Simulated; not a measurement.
A relaxation computed with an electronic-structure code, from input to last step.

```yaml
crystal:
  lattice:
    - [4.4924693831, 0.0, 0.0]
    - [0.0, 4.4924693831, 0.0]
    - [0.0, 0.0, 4.2831115866]
  atoms:
    - { symbol: Zr, position: [0.0, 0.0, 0.0] }
    - { symbol: Hg, position: [0.0, 0.5, 0.5] }
    - { symbol: Hg, position: [0.5, 0.0, 0.5] }
    - { symbol: Hg, position: [0.5, 0.5, 0.0] }
basis:
  ecutwfc: 420
kpoints:
  mp_grid: { grid: [12, 12, 12] }
hamiltonian:
  xc: pbesol
scf:
  occupations: { method: gaussian, width: 0.1 }
output:
  forces: true
  stress: true
  eigenvalues: true
  write_density: true
  write_potential: true
  elf: true
  volumetric_format: npy
relax:
  adjacent_minimum: "off"
  f_tol: 0.008
  max_steps: 40
  cell: { stress_tol: 0.015, fix: [a, b, gamma] }
```

```bash
dft run input.yaml --threads 1 --pin off --max-ram 2560MiB --backend cpu --events-out ev --progress --plain --runs-dir out
```

Computed with DFT PBEsol, scalar-relativistic, plane waves, PAW.

Of 5 frames 5 are shown, positions in Å and forces in eV/Å; the SCF threshold varies from step to step. Steps run on the plane waves of an earlier cell, with a Pulay correction in the pressure. The basis is chosen afresh for the last frame, the zero of the energies, and at times for earlier ones too; energy and pressure step there, also at an unchanged geometry.

```xyz
4
Lattice="4.4925 0.0000 0.0000 0.0000 4.4925 0.0000 0.0000 0.0000 4.2831" Properties=species:S:1:pos:R:3:forces:R:3 pbc="T T T" step=1 free_energy_over_end_meV_per_atom=6.24 pressure_GPa=-3.73
Zr    0.0000    0.0000    0.0000    0.0000    0.0000    0.0000
Hg    0.0000    2.2462    2.1416    0.0000    0.0000    0.0000
Hg    2.2462    0.0000    2.1416    0.0000    0.0000    0.0000
Hg    2.2462    2.2462    0.0000    0.0000    0.0000    0.0000
4
Lattice="4.4925 0.0000 0.0000 0.0000 4.4925 0.0000 0.0000 0.0000 4.1166" Properties=species:S:1:pos:R:3:forces:R:3 pbc="T T T" step=2 free_energy_over_end_meV_per_atom=0.95 pressure_GPa=0.11
Zr    0.0000    0.0000    0.0000    0.0000    0.0000    0.0000
Hg    0.0000    2.2462    2.0583    0.0000    0.0000    0.0000
Hg    2.2462    0.0000    2.0583    0.0000    0.0000    0.0000
Hg    2.2462    2.2462    0.0000    0.0000    0.0000    0.0000
4
Lattice="4.4925 0.0000 0.0000 0.0000 4.4925 0.0000 0.0000 0.0000 4.1697" Properties=species:S:1:pos:R:3:forces:R:3 pbc="T T T" step=3 free_energy_over_end_meV_per_atom=-0.13 pressure_GPa=-1.24
Zr    0.0000    0.0000    0.0000    0.0000    0.0000    0.0000
Hg    0.0000    2.2462    2.0849    0.0000    0.0000    0.0000
Hg    2.2462    0.0000    2.0849    0.0000    0.0000    0.0000
Hg    2.2462    2.2462    0.0000    0.0000    0.0000    0.0000
4
Lattice="4.4925 0.0000 0.0000 0.0000 4.4925 0.0000 0.0000 0.0000 4.1652" Properties=species:S:1:pos:R:3:forces:R:3 pbc="T T T" step=4 free_energy_over_end_meV_per_atom=-0.14 pressure_GPa=-1.13
Zr    0.0000    0.0000    0.0000    0.0000    0.0000    0.0000
Hg    0.0000    2.2462    2.0826    0.0000    0.0000    0.0000
Hg    2.2462    0.0000    2.0826    0.0000    0.0000    0.0000
Hg    2.2462    2.2462    0.0000    0.0000    0.0000    0.0000
4
Lattice="4.4925 0.0000 0.0000 0.0000 4.4925 0.0000 0.0000 0.0000 4.1652" Properties=species:S:1:pos:R:3:forces:R:3 pbc="T T T" step=5 free_energy_over_end_meV_per_atom=0.00 pressure_GPa=-1.13
Zr    0.0000    0.0000    0.0000    0.0000    0.0000    0.0000
Hg    0.0000    2.2462    2.0826    0.0000    0.0000    0.0000
Hg    2.2462    0.0000    2.0826    0.0000    0.0000    0.0000
Hg    2.2462    2.2462    0.0000    0.0000    0.0000    0.0000
```

It took 3.4 min on 1 thread of Arm Neoverse V1 (shared host), peak memory 0.74 GiB.

Spin–orbit coupling is left out, which can shift energies with elements as heavy as these.